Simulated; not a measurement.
**ThS: the effect of functional**

Crystal: ThS.

```
Th S
1.0
     0.00000    2.84100    2.84100
     2.84100    0.00000    2.84100
     2.84100    2.84100    0.00000
Th S
1 1
Direct
  0.00000 0.00000 0.00000
  0.50000 0.50000 0.50000
```

Alike in all runs:

| Item | Value |
| --- | --- |
| Program | unnamed code |
| Task | band structure |
| Potentials or basis | built-in PAW |
| Cutoff | 420 eV (not typed: the program's choice for these potentials) |
| k mesh | 8 × 8 × 8 |
| Occupations | fermi-dirac, width 0.05 eV |
| Spin | no spin polarisation |

| functional | pressure (GPa) |
| --- | --- |
| LDA | -3.6 |
| PBEsol | -1.8 |
| RPBE | ? |
| revPBE | 3.7 |

Task: What does the run with functional RPBE give?

Result: Pressure 4.3 GPa.

Caveats: the PAW data sets come from PBE, with cores solved anew for the run's functional, which leaves a small shift of forces and pressure.

Runs at the PBE level aren't shown here.

Wall times with 2 atoms in the input: revPBE band structure, 1.7 s; LDA band structure, 1.7 s; PBEsol band structure, 1.8 s; RPBE band structure, 2.5 s. They ran on 2 threads of Arm Neoverse V2. Each time covers all that its run computed. The hosts were shared with other jobs. The program was a development build.
